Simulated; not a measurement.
# Notes on RbLaS2

```xyz
4
Lattice="4.3472 0.0000 0.0000 -2.1736 3.7647 0.0000 -2.1736 1.2549 7.7343" Properties=species:S:1:pos:R:3 pbc="T T T"
La    0.0000    2.5098    3.8672
S    -2.1736    3.7647    5.4225
S     2.1736    1.2549    2.3118
Rb    0.0000    0.0000    0.0000
```

Level: r2SCAN, no spin polarisation; 500 eV; 7×7×7 Γ-centred mesh; fermi-dirac occupations (width 0.1 eV); the program, fixed geometry.

- Electronic structure: The gap is 2.99 eV, indirect (the least direct gap found is 3.21 eV).
- Charges: Bader charges in e: Rb +0.81, La +1.95, S -1.38. In the mean La gives up most and S takes most.
- Forces: The largest is on S2 (and as large on other atoms): 0.21 eV/Å, components (0.00, 0.00, -0.21). It makes 58° with the line to a nearest neighbour, La1 at 2.95 Å.
- Band edges: Within 0.7 eV of the edges, the states project mainly on S p (89 %) below the gap and on La d (56 %) and La f (27 %) above it.
- Contacts: La–S at 2.95 Å: least valence density 0.25 e/Å³ and ELF 0.22 there. S–Rb at 3.41 Å: least valence density 0.07 e/Å³ and ELF 0.04 there, a closed-shell (ionic or weak) contact. Both are smooth PAW fields, read partly inside the augmentation spheres.

Origin: a database entry at a rescaled volume. Caveats: f levels without a U or exact exchange are poorly placed.

The run behind this (4 atoms in its input) needed 29 s of wall time on one thread (processor not recorded). The command was `dft run input.yaml --threads 1 --pin off --max-ram 2560MiB --backend cpu --events-out ev --progress --plain --runs-dir out`. The program was a development build.
